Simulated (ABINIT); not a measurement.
Crystal: SrAlGe.

```
Sr Ge Al
1.0
     4.29652    0.00000    0.00000
    -2.14826    3.72090    0.00000
     0.00000    0.00000    4.77902
Sr Ge Al
1 1 1
Cartesian
  0.0000 0.0000 0.0000
  0.0000 2.4806 2.3895
  2.1483 1.2403 2.3895
```

The cell comes from a database or a generator and needn't be the stable form of this composition.

* Program: ABINIT 10.8.3 (patched build)
* Task: single point
* Functional: PBE
* Potentials or basis: JTH PAW PBE v2.0
* Cutoff: 599 eV
* k mesh: 7 × 7 × 6
* Occupations: fermi-dirac, width 0.05 eV
* Spin: no spin polarisation

On this cell: pressure 0.6 GPa; largest force under 0.003 eV/Å; band gap on the k mesh none (metal or under the smearing width).

The same run follows on a disturbed copy (atoms moved at random, drawn with an rms of 0.05 Å):

```
Sr Ge Al
1.0
     4.29652    0.00000    0.00000
    -2.14826    3.72090    0.00000
     0.00000    0.00000    4.77902
Sr Ge Al
1 1 1
Direct
  0.00097 0.99368 0.99953
  0.33007 0.67046 0.50729
  0.65324 0.31870 0.50009
```

Q: What does the disturbed cell give?

A: The energy (extrapolated to zero smearing) moves by +8.4 meV/atom; pressure 0.7 GPa; largest force 0.679 eV/Å; band gap on the k mesh none (metal or under the smearing width).

Forces on the atoms (eV/Å):
```
Sr  -0.116 -0.007  0.068
Ge   0.018 -0.665 -0.034
Al   0.099  0.671 -0.034
```

Stress tensor (GPa, compression positive):
```
-0.02  0.09 -0.02
 0.09  2.14 -0.03
-0.02 -0.03 -0.05
```

Of two timed runs behind this (PBE single point; inputs of 3 atoms), the shorter took 55 s of wall time and the longer 4 min, on one thread of Arm Neoverse V1. Launch command: `abinit run.abi > log 2>&1`. The hosts were shared with other jobs, which can slow a run.
